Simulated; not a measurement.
## LaBi: one input, then a changed one

The cell is COD entry 9008657, as deposited and not checked against the literature; nothing was relaxed. It differs from other determinations.

First run: DFT, PBE, all-electron LAPW, scalar-relativistic.

Command: `dft run input.yaml --threads 1 --pin off --max-ram 2048MiB --backend cpu --events-out ev --progress --plain --runs-dir out` The run took 20 s on 1 thread of Arm Neoverse V1, on a shared host, peak memory 0.42 GiB.

```yaml
crystal:
  lattice:
    - [0.0, 3.2825, 3.2825]
    - [3.2825, 0.0, 3.2825]
    - [3.2825, 3.2825, 0.0]
  atoms:
    - { symbol: La, position: [0.0, 0.0, 0.0] }
    - { symbol: Bi, position: [0.5, 0.5, 0.5] }
kpoints:
  mp_grid: { grid: [10, 10, 10] }
scf:
  occupations: { method: fermi_dirac, width: 0.03 }
hamiltonian:
  xc: pbe
  pseudopotentials:
    kind: all_electron
    lapw: { basis_error: 0.00025 }
    nuclear_model: point
output:
  forces: true
  stress: true
  eigenvalues: true
```

Result: converged; pressure 2.28 GPa; no gap on the k mesh; 7 SCF iterations.

No spin–orbit coupling, which matters for the heavy atoms here.

The input is then changed:

```diff
@@ -12,9 +12,10 @@
   occupations: { method: fermi_dirac, width: 0.03 }
 hamiltonian:
-  xc: pbe
+  xc: lda
   pseudopotentials:
     kind: all_electron
     lapw: { basis_error: 0.00025 }
     nuclear_model: point
+  hubbard: { sites: [{ species: La, l: f, u_eff: 1.0 }], double_counting: fll }
 output:
   forces: true
```

Question: What does the second run give?

Answer: It converged; pressure -1.46 GPa; no gap on the k mesh; 7 SCF iterations.
